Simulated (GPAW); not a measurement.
# NbRh (P4/mmm) in GPAW: further runs, part 2 of 2

GPAW 26.7.0. Earlier steps stand in the parts before.

**5. Relaxation of cell and atoms, PBEsol+D3(BJ)+ATM**

Input file run.py:

```python
from ase import Atoms
from ase.calculators.mixing import SumCalculator
from ase.filters import FrechetCellFilter
from ase.io import write
from ase.optimize import BFGS
from dftd3.ase import DFTD3
from gpaw import GPAW, PW, setup_paths

setup_paths.insert(0, '.')

atoms = Atoms(['Rh', 'Nb'],
              cell=[[2.842, 0.0, 0.0],
                    [0.0, 2.842, 0.0],
                    [0.0, 0.0, 3.809]],
              scaled_positions=[[0.5, 0.5, 0.5],
                                [0.0, 0.0, 0.0]],
              pbc=True)

calc = GPAW(mode=PW(600),
            xc='PBEsol',
            kpts={'size': (8, 8, 6), 'gamma': True},
            occupations={'name': 'fermi-dirac', 'width': 0.05},
            nbands=27,
            convergence={'density': 1e-05, 'forces': 0.0001},
            maxiter=150,
            txt='gpaw.txt')
atoms.calc = SumCalculator([calc, DFTD3(damping='d3bj', params_tweaks=dict(method='pbesol', atm=True))])
opt = BFGS(FrechetCellFilter(atoms), trajectory='relax.traj', logfile='-')
done = opt.run(fmax=0.02, steps=60)
calc.write('gs.gpw')
write('result.traj', atoms)
print('Converged:', done)
print('Cell:', atoms.cell.cellpar().round(4))
print('Volume:', round(atoms.get_volume(), 4))
print(atoms.get_scaled_positions().round(5))
```

Potentials or basis: PAW data sets generated in the run's folder for this functional, pw.

On the command line:

```bash
$ gpaw-setup -f PBEsol Nb Rh
$ OMP_NUM_THREADS=1 python run.py
```

gpaw.txt:

```text
__  _  _
 | _ |_)|_||  |
 |__||  | ||/\| - 26.7.0

Input parameters:
  mode=PW(ecut=600.0),
  convergence={'density': 1e-05, 'forces': 0.0001},
  kpts=MonkhorstPack(size=(8, 8, 6), gamma=True),
  maxiter=150,
  nbands=27,
  occupations=Occupations(name='fermi-dirac', width=0.05),
  xc=XC(name='PBEsol')

Diagonalizing LCAO Hamiltonian
Converting LCAO to pw mode
   .------.
  /|      |
 * |      |
 | | Rh   |
 | |      |
 | .------.
 |/      /
 Nb-----*

Atoms  # Å, Bohr magnetons
|   | symbol |        x |        y |        z |    initial magnetic moments |
|---|--------|----------|----------|----------|-----------------------------|
| 0 |     Rh | 1.421000 | 1.421000 | 1.904500 | ( 0.0000,  0.0000,  0.0000) |
| 1 |     Nb | 0.000000 | 0.000000 | 0.000000 | ( 0.0000,  0.0000,  0.0000) |

Unit cell  # Å
| periodic |        x |        y |        z |  lengths |    angles |
|----------|----------|----------|----------|----------|-----------|
|      yes | 2.842000 | 0.000000 | 0.000000 | 2.842000 | 90.000000 |
|      yes | 0.000000 | 2.842000 | 0.000000 | 2.842000 | 90.000000 |
|      yes | 0.000000 | 0.000000 | 3.809000 | 3.809000 | 90.000000 |

Number of symmetries: 16
Symmetry operations  # r_c * U_cc + t_c -> r_c
|    | kind |            matrix            |
|----|------|------------------------------|
|  0 |  E   |  1, 0, 0,  0, 1, 0,  0, 0, 1 |
|  1 |  σ   |  1, 0, 0,  0, 1, 0,  0, 0,-1 |
|  2 |  σ   |  1, 0, 0,  0,-1, 0,  0, 0, 1 |
|  3 |  C2  |  1, 0, 0,  0,-1, 0,  0, 0,-1 |
|  4 |  σ   |  0, 1, 0,  1, 0, 0,  0, 0, 1 |
|  5 |  C2  |  0, 1, 0,  1, 0, 0,  0, 0,-1 |
|  6 |  C4  |  0, 1, 0, -1, 0, 0,  0, 0, 1 |
|  7 |  S4  |  0, 1, 0, -1, 0, 0,  0, 0,-1 |
|  8 |  C4  |  0,-1, 0,  1, 0, 0,  0, 0, 1 |
[... 200 lines left out ...]
No gap
No difference between direct/indirect transitions

Stress tensor  # eV/Ang^3
|        x |        y |        z |
|----------|----------|----------|
| 0.004707 | 0.000000 | 0.000000 |
| 0.000000 | 0.004707 | 0.000000 |
| 0.000000 | 0.000000 | 0.003499 |

Forces  # eV/Ang
|        x |        y |       z |
|----------|----------|---------|
| -0.00000 | -0.00000 | 0.00000 |  # Rh   0
|  0.00000 |  0.00000 | 0.00000 |  # Nb   1

Interpolating wave functions to new cell

           Rh

       Nb

Atoms  # Å, Bohr magnetons
|   | symbol |        x |         y |        z |    initial magnetic moments |
|---|--------|----------|-----------|----------|-----------------------------|
| 0 |     Rh | 1.414740 |  1.414740 | 1.896336 | ( 0.0000,  0.0000,  0.0000) |
| 1 |     Nb | 0.000000 | -0.000000 | 0.000000 | ( 0.0000,  0.0000,  0.0000) |

Unit cell  # Å
| periodic |         x |         y |         z |  lengths |    angles |
|----------|-----------|-----------|-----------|----------|-----------|
|      yes |  2.829479 |  0.000000 | -0.000000 | 2.829479 | 90.000000 |
|      yes |  0.000000 |  2.829479 | -0.000000 | 2.829479 | 90.000000 |
|      yes | -0.000000 | -0.000000 |  3.792673 | 3.792673 | 90.000000 |

Number of symmetries: 16
Symmetry operations  # r_c * U_cc + t_c -> r_c
|    | kind |            matrix            |
|----|------|------------------------------|
|  0 |  E   |  1, 0, 0,  0, 1, 0,  0, 0, 1 |
|  1 |  σ   |  1, 0, 0,  0, 1, 0,  0, 0,-1 |
|  2 |  σ   |  1, 0, 0,  0,-1, 0,  0, 0, 1 |
|  3 |  C2  |  1, 0, 0,  0,-1, 0,  0, 0,-1 |
|  4 |  σ   |  0, 1, 0,  1, 0, 0,  0, 0, 1 |
|  5 |  C2  |  0, 1, 0,  1, 0, 0,  0, 0,-1 |
|  6 |  C4  |  0, 1, 0, -1, 0, 0,  0, 0, 1 |
|  7 |  S4  |  0, 1, 0, -1, 0, 0,  0, 0,-1 |
|  8 |  C4  |  0,-1, 0,  1, 0, 0,  0, 0, 1 |
[... 202 lines left out ...]
Stress tensor  # eV/Ang^3
|         x |         y |         z |
|-----------|-----------|-----------|
| -0.014906 |  0.000000 |  0.000000 |
|  0.000000 | -0.014906 |  0.000000 |
|  0.000000 |  0.000000 | -0.017627 |

Forces  # eV/Ang
|        x |        y |       z |
|----------|----------|---------|
|  0.00000 | -0.00000 | 0.00000 |  # Rh   0
| -0.00000 |  0.00000 | 0.00000 |  # Nb   1

Interpolating wave functions to new cell

           Rh

       Nb

Atoms  # Å, Bohr magnetons
|   | symbol |        x |        y |         z |    initial magnetic moments |
|---|--------|----------|----------|-----------|-----------------------------|
| 0 |     Rh | 1.408064 | 1.408064 |  1.888468 | ( 0.0000,  0.0000,  0.0000) |
| 1 |     Nb | 0.000000 | 0.000000 | -0.000000 | ( 0.0000,  0.0000,  0.0000) |

Unit cell  # Å
| periodic |        x |         y |        z |  lengths |    angles |
|----------|----------|-----------|----------|----------|-----------|
|      yes | 2.816128 | -0.000000 | 0.000000 | 2.816128 | 90.000000 |
|      yes | 0.000000 |  2.816128 | 0.000000 | 2.816128 | 90.000000 |
|      yes | 0.000000 |  0.000000 | 3.776935 | 3.776935 | 90.000000 |

Number of symmetries: 16
Symmetry operations  # r_c * U_cc + t_c -> r_c
|    | kind |            matrix            |
|----|------|------------------------------|
|  0 |  E   |  1, 0, 0,  0, 1, 0,  0, 0, 1 |
|  1 |  σ   |  1, 0, 0,  0, 1, 0,  0, 0,-1 |
|  2 |  σ   |  1, 0, 0,  0,-1, 0,  0, 0, 1 |
|  3 |  C2  |  1, 0, 0,  0,-1, 0,  0, 0,-1 |
|  4 |  σ   |  0, 1, 0,  1, 0, 0,  0, 0, 1 |
|  5 |  C2  |  0, 1, 0,  1, 0, 0,  0, 0,-1 |
|  6 |  C4  |  0, 1, 0, -1, 0, 0,  0, 0, 1 |
|  7 |  S4  |  0, 1, 0, -1, 0, 0,  0, 0,-1 |
|  8 |  C4  |  0,-1, 0,  1, 0, 0,  0, 0, 1 |
[... 202 lines left out ...]
Stress tensor  # eV/Ang^3
|         x |         y |         z |
|-----------|-----------|-----------|
| -0.036584 |  0.000000 |  0.000000 |
|  0.000000 | -0.036584 |  0.000000 |
|  0.000000 |  0.000000 | -0.040476 |

Forces  # eV/Ang
|       x |        y |       z |
|---------|----------|---------|
| 0.00000 | -0.00000 | 0.00000 |  # Rh   0
| 0.00000 | -0.00000 | 0.00000 |  # Nb   1

Interpolating wave functions to new cell

           Rh

       Nb

Atoms  # Å, Bohr magnetons
|   | symbol |         x |        y |         z |    initial magnetic moments |
|---|--------|-----------|----------|-----------|-----------------------------|
| 0 |     Rh |  1.408053 | 1.408053 |  1.889177 | ( 0.0000,  0.0000,  0.0000) |
| 1 |     Nb | -0.000000 | 0.000000 | -0.000000 | ( 0.0000,  0.0000,  0.0000) |

Unit cell  # Å
| periodic |        x |        y |         z |  lengths |    angles |
|----------|----------|----------|-----------|----------|-----------|
|      yes | 2.816106 | 0.000000 | -0.000000 | 2.816106 | 90.000000 |
|      yes | 0.000000 | 2.816106 |  0.000000 | 2.816106 | 90.000000 |
|      yes | 0.000000 | 0.000000 |  3.778354 | 3.778354 | 90.000000 |

Number of symmetries: 16
Symmetry operations  # r_c * U_cc + t_c -> r_c
|    | kind |            matrix            |
|----|------|------------------------------|
|  0 |  E   |  1, 0, 0,  0, 1, 0,  0, 0, 1 |
|  1 |  σ   |  1, 0, 0,  0, 1, 0,  0, 0,-1 |
|  2 |  σ   |  1, 0, 0,  0,-1, 0,  0, 0, 1 |
|  3 |  C2  |  1, 0, 0,  0,-1, 0,  0, 0,-1 |
|  4 |  σ   |  0, 1, 0,  1, 0, 0,  0, 0, 1 |
|  5 |  C2  |  0, 1, 0,  1, 0, 0,  0, 0,-1 |
|  6 |  C4  |  0, 1, 0, -1, 0, 0,  0, 0, 1 |
|  7 |  S4  |  0, 1, 0, -1, 0, 0,  0, 0,-1 |
|  8 |  C4  |  0,-1, 0,  1, 0, 0,  0, 0, 1 |
[... 199 lines left out ...]
Stress tensor  # eV/Ang^3
|         x |         y |         z |
|-----------|-----------|-----------|
| -0.036153 |  0.000000 |  0.000000 |
|  0.000000 | -0.036153 |  0.000000 |
|  0.000000 |  0.000000 | -0.039420 |

Forces  # eV/Ang
|        x |       y |       z |
|----------|---------|---------|
|  0.00000 | 0.00000 | 0.00000 |  # Rh   0
| -0.00000 | 0.00000 | 0.00000 |  # Nb   1

Interpolating wave functions to new cell

           Rh

       Nb

Atoms  # Å, Bohr magnetons
|   | symbol |        x |        y |         z |    initial magnetic moments |
|---|--------|----------|----------|-----------|-----------------------------|
| 0 |     Rh | 1.407515 | 1.407515 |  1.891266 | ( 0.0000,  0.0000,  0.0000) |
| 1 |     Nb | 0.000000 | 0.000000 | -0.000000 | ( 0.0000,  0.0000,  0.0000) |

Unit cell  # Å
| periodic |         x |         y |         z |  lengths |    angles |
|----------|-----------|-----------|-----------|----------|-----------|
|      yes |  2.815031 | -0.000000 | -0.000000 | 2.815031 | 90.000000 |
|      yes |  0.000000 |  2.815031 |  0.000000 | 2.815031 | 90.000000 |
|      yes | -0.000000 |  0.000000 |  3.782531 | 3.782531 | 90.000000 |

Number of symmetries: 16
Symmetry operations  # r_c * U_cc + t_c -> r_c
|    | kind |            matrix            |
|----|------|------------------------------|
|  0 |  E   |  1, 0, 0,  0, 1, 0,  0, 0, 1 |
|  1 |  σ   |  1, 0, 0,  0, 1, 0,  0, 0,-1 |
|  2 |  σ   |  1, 0, 0,  0,-1, 0,  0, 0, 1 |
|  3 |  C2  |  1, 0, 0,  0,-1, 0,  0, 0,-1 |
|  4 |  σ   |  0, 1, 0,  1, 0, 0,  0, 0, 1 |
|  5 |  C2  |  0, 1, 0,  1, 0, 0,  0, 0,-1 |
|  6 |  C4  |  0, 1, 0, -1, 0, 0,  0, 0, 1 |
|  7 |  S4  |  0, 1, 0, -1, 0, 0,  0, 0,-1 |
|  8 |  C4  |  0,-1, 0,  1, 0, 0,  0, 0, 1 |
[... 199 lines left out ...]
Stress tensor  # eV/Ang^3
|         x |         y |         z |
|-----------|-----------|-----------|
| -0.036181 |  0.000000 |  0.000000 |
|  0.000000 | -0.036181 |  0.000000 |
|  0.000000 |  0.000000 | -0.037196 |

Forces  # eV/Ang
|        x |       y |       z |
|----------|---------|---------|
| -0.00000 | 0.00000 | 0.00000 |  # Rh   0
| -0.00000 | 0.00000 | 0.00000 |  # Nb   1

# Writing to gs.gpw (mode='')
```

Results:

```yaml
Free_energy: -21.3793 eV
Relaxed_volume: 14.99 Å³/atom
Relaxed_cell: a = 2.815 Å, b = 2.815 Å, c = 3.783 Å, α = 90.00°, β = 90.00°, γ = 90.00°
Space_group_after_relaxing_to_0.05_Å: P4/mmm (No. 123)
Energy_gained_by_relaxing: 8.2 meV/atom
Ionic_steps: 5
Pressure_after_relaxing: -0.1 GPa
Band_gap_on_the_k_mesh: none (metal or under the smearing width)
Dispersion_energy_per_atom: -0.634 eV
```

Step by step:
| step | energy change (eV) | largest force (eV/Å) | pressure (GPa) | volume (Å³) |
| --- | --- | --- | --- | --- |
| 1 | 0.0000 | 0.0000 | -6.38 | 30.77 |
| 2 | -0.0123 | 0.0000 | -3.29 | 30.36 |
| 3 | -0.0165 | 0.0000 | 0.11 | 29.95 |
| 4 | -0.0165 | 0.0000 | 0.01 | 29.96 |
| 5 | -0.0165 | 0.0000 | -0.10 | 29.97 |

Final structure:
```yaml
crystal:
  lattice:
    - [2.81503, 0.00000, 0.00000]
    - [0.00000, 2.81503, 0.00000]
    - [0.00000, 0.00000, 3.78253]
  atoms:
    - { symbol: Rh, position: [0.50000, 0.50000, 0.50000] }
    - { symbol: Nb, position: [0.00000, 0.00000, 0.00000] }
```

Levels at points of the mesh, in eV from the Fermi level:
```
           k point  band 10  band 11  band 12  band 13  band 14  band 15  band 16  band 17  band 18  band 19
(0.00, 0.00, 0.00)    -5.17    -2.33    -2.33    -0.99    -0.66     1.22     4.32     4.32     4.55     4.56
(0.00, 0.00, 0.50)    -4.24    -2.57    -1.56    -1.56    -1.53    -0.48     1.30     1.97     1.97     4.17
(0.50, 0.00, 0.00)    -3.18    -2.98    -1.83    -1.67    -1.54    -1.33     1.24     2.72     2.90     7.50
(0.50, 0.00, 0.50)    -2.58    -2.52    -2.46    -0.46     1.08     1.11     1.68     3.29     4.31     4.43
(0.50, 0.50, 0.00)    -5.08    -5.08     0.61     1.44     3.49     3.49     3.85     3.85     4.02     6.28
(0.50, 0.50, 0.50)    -3.26    -3.26    -1.98    -1.98    -1.38     0.62     2.80     6.29     8.90    10.65
```

Caveat: the real-space grid changes only in steps as the cell moves; pairwise dispersion overbinds metals, which lowers pressure and volume.

**6. Relaxation of cell and atoms, PBEsol+D4**

Edit run.py of step 5 so:

```diff
@@ -5,3 +5,3 @@
 from ase.optimize import BFGS
-from dftd3.ase import DFTD3
+from dftd4.ase import DFTD4
 from gpaw import GPAW, PW, setup_paths
@@ -26,3 +26,3 @@
             txt='gpaw.txt')
-atoms.calc = SumCalculator([calc, DFTD3(damping='d3bj', params_tweaks=dict(method='pbesol', atm=True))])
+atoms.calc = SumCalculator([calc, DFTD4(method='pbesol')])
 opt = BFGS(FrechetCellFilter(atoms), trajectory='relax.traj', logfile='-')
```

Potentials or basis: PAW data sets generated in the run's folder for this functional, pw.

On the command line:

```bash
$ gpaw-setup -f PBEsol Nb Rh
$ OMP_NUM_THREADS=1 python run.py
```

Hardware: 1 thread of Arm Neoverse V2, shared host.

Results (log left out):

| Quantity | Value |
| --- | --- |
| Free energy | -20.7841 eV |
| Relaxed volume | 15.14 Å³/atom |
| Relaxed cell | a = 2.826 Å, b = 2.826 Å, c = 3.791 Å, α = 90.00°, β = 90.00°, γ = 90.00° |
| Space group after relaxing (to 0.05 Å) | P4/mmm (No. 123) |
| Energy gained by relaxing | 3.0 meV/atom |
| Ionic steps | 4 |
| Pressure after relaxing | 0.0 GPa |
| Band gap on the k mesh | none (metal or under the smearing width) |
| Dispersion energy per atom | -0.332 eV |

Stress tensor (GPa, compression positive):
```
-0.09  0.00  0.00
 0.00 -0.09  0.00
 0.00  0.00  0.21
```

The path:
```csv
step,energy change (eV),largest force (eV/Å),pressure (GPa),volume (Å³)
1,0.0000,0.0000,-3.85,30.77
2,-0.0045,0.0000,-1.97,30.52
3,-0.0061,0.0000,0.04,30.27
4,-0.0061,0.0000,0.01,30.28
```

Final structure:
```
CELL_PARAMETERS angstrom
2.82621 0.00000 0.00000
0.00000 2.82621 0.00000
0.00000 0.00000 3.79052
ATOMIC_POSITIONS crystal
Rh 0.50000 0.50000 0.50000
Nb 0.00000 0.00000 0.00000
```

Levels at points of the mesh, in eV from the Fermi level:
```csv
k point,band 10,band 11,band 12,band 13,band 14,band 15,band 16,band 17,band 18,band 19
"(0.00, 0.00, 0.00)",-5.11,-2.31,-2.31,-0.96,-0.67,1.21,4.26,4.26,4.48,4.52
"(0.00, 0.00, 0.50)",-4.18,-2.53,-1.55,-1.55,-1.52,-0.49,1.30,1.94,1.94,4.10
"(0.50, 0.00, 0.00)",-3.17,-2.98,-1.82,-1.64,-1.51,-1.32,1.22,2.66,2.86,7.38
"(0.50, 0.00, 0.50)",-2.56,-2.48,-2.44,-0.44,1.05,1.09,1.64,3.25,4.25,4.37
"(0.50, 0.50, 0.00)",-5.01,-5.01,0.58,1.41,3.42,3.42,3.80,3.80,3.96,6.17
"(0.50, 0.50, 0.50)",-3.23,-3.23,-1.96,-1.96,-1.36,0.59,2.77,6.19,8.79,10.52
```

Caveat: the real-space grid changes only in steps as the cell moves; pairwise dispersion overbinds metals, which lowers pressure and volume.

**7. The runs side by side**

```tsv
level	gap on the mesh (eV)	pressure (GPa)	relaxed volume (Å³/atom)
PBEsol	none	0.0	15.34
PBEsol+D3	none	-0.1	14.94
PBEsol+D3(BJ)	none	-0.1	14.88
PBEsol+D3(BJ)+ATM	none	-0.1	14.99
PBEsol+D4	none	0.0	15.14
```

Alike in all rows: task relaxation of cell and atoms; potentials or basis PAW data sets generated in the run's folder for this functional, pw; no spin polarisation; cell relaxed; k mesh 8 × 8 × 6; cutoff (eV) 600; smearing fermi-dirac 0.05 eV.

Caveats: the real-space grid changes only in steps as the cell moves; pairwise dispersion overbinds metals, which lowers pressure and volume (some runs).

Total energies depend on the potentials used, so only differences within one code and one set of settings carry meaning.
